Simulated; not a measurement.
Runs of the program on NiPt. The structure is tetragonal, space group P4/mmm (No. 123). The conventional cell has a = 2.710 Å, b = 2.710 Å, c = 3.578 Å, α = 90.00°, β = 90.00°, γ = 90.00°. Pt (site symmetry 4/mmm) has 8 Ni at 2.62 Å and 4 Pt at 2.71 Å as nearest neighbours. Ni (site symmetry 4/mmm) has 8 Pt at 2.62 Å and 4 Ni at 2.71 Å as nearest neighbours. The cell comes from a database or a generator and needn't be the stable form of this composition.

| task | level | k mesh | cutoff (eV) | basis error allowed | pressure (GPa) | moment (μB) |
| --- | --- | --- | --- | --- | --- | --- |
| band structure | r2SCAN | 10 × 10 × 8 | 291 | 0.001 eV/atom | (a) | 1.37 |
| single point | PBEsol | 10 × 10 × 8 | 291 | 0.001 eV/atom | -5.4 | 1.10 |
| band structure | PBEsol | 8 × 8 × 6 | 291 | 0.001 eV/atom | -5.3 | 1.14 |
| band structure | LDA | 10 × 10 × 8 | 291 | 0.001 eV/atom | (b) | 1.00 |

Alike in all rows: potentials or basis all-electron LAPW, scalar-relativistic; spin collinear, ferromagnetic start; cell as given; smearing fermi-dirac 0.05 eV.

Problem. Fill in the values left out.

Solution. (a) 0.0; (b) -11.9.

Caveats: the k mesh is thin for a metal, which can move the energy by tens of meV per atom (some runs).

Not every run made on this cell is shown here.

Wall-clock times with 2 atoms in the input: PBEsol band structure, 42 s; PBEsol single point, 59 s; r2SCAN band structure, 2.3 min; LDA band structure, 2.6 min. They ran on 2 threads of various Arm Neoverse and Intel Xeon processors. The times give a sense of scale, and aren't a controlled comparison. The hosts were shared, and the program was a development build.
